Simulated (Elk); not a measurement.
## Magneto-optics of MnRh (Pm-3m)

```
Mn Rh
1.0
     3.04400    0.00000    0.00000
     0.00000    3.04400    0.00000
     0.00000    0.00000    3.04400
Mn Rh
1 1
Direct
  0.00000 0.00000 0.00000
  0.50000 0.50000 0.50000
```

Geometry: a structure as deposited in COD; nothing is relaxed.

Settings: PBE, 11×11×11 k mesh, Fermi–Dirac smearing of 0.05 eV. Elk is version 11.2.3 with local patches, all-electron APW+lo. Site moments are integrated in spheres about the atoms. Seed fields start moments on Mn1↑, Rh2↑.

Spin–orbit coupling is on, with moments along z. The ground state is converged again, to looser thresholds, on a 17×17×17 mesh, where the moments are read and the optical conductivity of independent particles is summed with a Lorentzian width of 0.3 eV and a Drude term of the same width. θ + iε = −σxy/(σxx √(1 + 4πiσxx/ω)) for light along z, polarised along x, and the spin magnetisation along +z, which has the majority spins' angular momentum along −z.

Site moments (μB): Mn1 3.45, Rh2 0.52. Cell moment 4.09 μB. Orbital moments in the spheres (μB, signed like the spin moments): Mn1 +0.022, Rh2 +0.001.

Problem. Where is the Kerr rotation largest under 7 eV, and what does the spectrum look like?

Solution. -0.39° at 5.7 eV.
```tsv
ħω (eV)	rotation θ (°)	ellipticity ε (°)	Re σxx (10¹⁵ s⁻¹)	ω Im σxy (10³⁰ s⁻²)
0.30	-0.038	+0.069	9.26	+0.059
0.50	-0.074	+0.108	6.52	+0.107
0.70	-0.136	+0.129	5.46	+0.145
0.90	-0.201	+0.107	5.24	+0.185
1.10	-0.241	+0.061	5.34	+0.234
1.30	-0.264	+0.014	5.39	+0.296
1.50	-0.291	-0.056	5.12	+0.347
1.70	-0.252	-0.177	4.99	+0.351
1.90	-0.122	-0.228	5.12	+0.267
2.10	-0.004	-0.190	5.34	+0.140
2.29	+0.066	-0.107	5.63	+0.003
2.49	+0.090	-0.010	5.92	-0.126
2.69	+0.057	+0.079	6.11	-0.172
2.89	+0.001	+0.123	6.27	-0.120
3.09	-0.052	+0.128	6.45	-0.012
3.29	-0.061	+0.110	6.59	+0.051
3.49	-0.035	+0.145	6.53	+0.004
3.69	-0.072	+0.227	6.21	+0.120
3.89	-0.174	+0.265	5.89	+0.428
4.09	-0.274	+0.222	5.61	+0.729
4.29	-0.302	+0.156	5.28	+0.812
4.49	-0.314	+0.135	4.88	+0.823
4.69	-0.350	+0.106	4.48	+0.850
4.89	-0.373	+0.059	4.15	+0.818
5.09	-0.378	+0.011	3.92	+0.760
5.29	-0.371	-0.025	3.71	+0.689
5.49	-0.375	-0.048	3.46	+0.632
5.69	-0.388	-0.093	3.24	+0.581
5.89	-0.381	-0.156	3.03	+0.483
6.09	-0.337	-0.221	2.88	+0.348
6.29	-0.265	-0.250	2.76	+0.214
6.49	-0.206	-0.245	2.67	+0.134
6.68	-0.152	-0.235	2.59	+0.067
6.88	-0.102	-0.205	2.46	+0.014
```

Elk makes no search for lower states. An unnamed-code run of the same cell ends with similar spin moments, but no second code checked the orbital moments or the optical spectrum, which moves with the basis, the empty states and the mesh. These are results for the start and cell typed. The real compound can order otherwise, in a larger cell, or not at all, since semilocal functionals at zero temperature often overstate magnetism.

The Elk run behind this (2 atoms in its input) took 7.3 min on 2 threads of Intel Xeon 6975P-C (Granite Rapids). Command: `OMP_NUM_THREADS=2 elk`. The host was shared with other jobs.
